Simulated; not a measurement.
A plane-wave DFT run (scalar-relativistic PAW potentials unless the input names others): input and command.

```yaml
crystal:
  lattice:
    - [3.9222305751, 0.0, 0.0]
    - [-1.9611152875, 3.3967513175, 0.0]
    - [0.0, 0.0, 6.20878032]
  atoms:
    - { symbol: Zr, position: [0.0, 0.0, 0.0135370828] }
    - { symbol: Se, position: [0.3333333333, 0.6666666667, 0.2450760286] }
    - { symbol: Se, position: [0.6666666667, 0.3333333333, 0.7413868886] }
basis:
  ecutwfc: 420
kpoints:
  mp_grid: { grid: [12, 12, 6] }
hamiltonian:
  xc: pbe
  hubbard: { sites: [{ species: Zr, l: d, u_eff: 4.0 }], double_counting: fll }
scf:
  occupations: { method: gaussian, width: 0.05 }
output:
  forces: true
  eigenvalues: true
  stress: true
```

```bash
dft run input.yaml --threads 1 --pin off --max-ram 1331MiB --backend cpu --events-out ev --progress --plain --runs-dir out
```

Abridged log:
```
Basis set: ecut = 420 eV, 1665 PW (Γ), exchange–correlation on 54×54×90 points (8 copies of the dense FFT grid, shifted against one another)
Bands: 27, of which v1, the nominal top of the filled ones, is band 22 counted from 1 (21 counted from 0)
Symmetry: 6 space group operations
k-points: 100 of 864 (time reversal used)
SCF iter   1: F=—  HF=-15123.086710 eV  |F-HF|=—  |Δ(HF+E_count)|=         —  Δρ=4.69e-2  dr2=5.57e0  ethr=3.10e-3  ⟨swp⟩=6.0  Hψ=10407  notcnv=0
SCF iter   2: F=—  HF=-15122.388183 eV  |F-HF|=—  |Δ(HF+E_count)|=   6.99e-1  Δρ=2.20e-2  dr2=6.12e-1  ethr=3.10e-3  ⟨swp⟩=2.8  Hψ=4302  notcnv=0  defer=90
SCF iter   3: F=—  HF=-15122.335448 eV  |F-HF|=—  |Δ(HF+E_count)|=   5.27e-2  Δρ=1.10e-2  dr2=1.20e-1  ethr=1.39e-3  ⟨swp⟩=2.0  Hψ=3618  notcnv=0  defer=90
SCF iter   4: F=—  HF=-15122.344220 eV  |F-HF|=—  |Δ(HF+E_count)|=   8.77e-3  Δρ=2.53e-3  dr2=7.35e-3  ethr=2.72e-4  ⟨swp⟩=3.0  Hψ=4371  notcnv=0  defer=90
SCF iter   5: F=—  HF=-15122.345157 eV  |F-HF|=—  |Δ(HF+E_count)|=   9.37e-4  Δρ=1.10e-3  dr2=1.35e-3  ethr=1.67e-5  ⟨swp⟩=2.0  Hψ=4719  notcnv=0  defer=90
SCF iter   6: F=—  HF=-15122.346197 eV  |F-HF|=—  |Δ(HF+E_count)|=   1.04e-3  Δρ=3.25e-4  dr2=1.30e-4  ethr=3.06e-6  ⟨swp⟩=2.8  Hψ=4351  notcnv=0  defer=90
SCF iter   7: F=—  HF=-15122.346424 eV  |F-HF|=—  |Δ(HF+E_count)|=   2.28e-4  Δρ=7.70e-5  dr2=6.58e-6  ethr=2.96e-7  ⟨swp⟩=2.0  Hψ=3419  notcnv=0  defer=90
SCF iter   8: F=—  HF=-15122.346441 eV  |F-HF|=—  |Δ(HF+E_count)|=   1.66e-5  Δρ=2.28e-5  dr2=8.97e-7  ethr=1.49e-8  ⟨swp⟩=2.0  Hψ=4711  notcnv=0  defer=89
SCF iter   9: F=—  HF=-15122.346442 eV  |F-HF|=—  |Δ(HF+E_count)|=   8.93e-7  Δρ=1.13e-5  dr2=2.12e-7  ethr=2.04e-9  ⟨swp⟩=2.0  Hψ=4712  notcnv=0  defer=89
SCF iter  10: F=-15122.346442 eV  HF=-15122.346442 eV  |F-HF|=4.40e-8  |Δ(HF+E_count)|=   2.17e-7  Δρ=4.85e-6  dr2=2.83e-8  ethr=2.27e-10  ⟨swp⟩=9.5  Hψ=11947  notcnv=0
SCF 1 converged in 10 iterations: F = -15122.346442 eV  dr2 = 2.83e-8
SCF converged after 10 iterations
Free energy (F): -15122.346442 eV
Harris-Foulkes:  -15122.346442 eV  (|F-HF|=4.40e-8)
Internal energy: -15122.346442 eV  (E = F + TS)
E sigma→0 (E₀):  -15122.346442 eV
Fermi energy:    8.647991 eV
--- Forces (eV/Å), atoms counted from 1 ---
  atom   1  Zr     0.00000000     0.00000000    -1.56888498
  atom   2  Se     0.00000000     0.00000000     0.62769198
  atom   3  Se     0.00000000     0.00000000     0.94120517
--- Stress (GPa, compression-positive) ---
       -0.167749       0.000000       0.000000
        0.000000      -0.167749       0.000000
        0.000000       0.000000       0.101817
  P = ⅓ Tr σ = -0.0779 GPa (-0.779 kbar)
Occupation matrices written to <dir>
```

Apart from outputs and empty bands, the input differs from a reference run on usual settings in hamiltonian.hubbard: not typed → {"sites": [{"species": "Zr", "l": "d", "u_eff": 4.0}], "double_counting": "fll"}. The reference, at the same geometry (not necessarily relaxed), gave pressure -3.20 GPa, largest force 1.275 eV/Å, gap on the mesh 0.52 eV. This run converged in 10 SCF iterations (reference: 7) with an energy at zero smearing 1.2 eV/atom above the reference's (the Hamiltonian itself differs), pressure -0.08 GPa, largest force 1.569 eV/Å, gap on the mesh 1.22 eV.

Cost: of two timed runs behind this (inputs of 3 atoms), the shorter took 30 s of wall time and the longer 59 s, on one thread (processor not recorded). Among them: PBE single point, 30 s. The program was a development build.
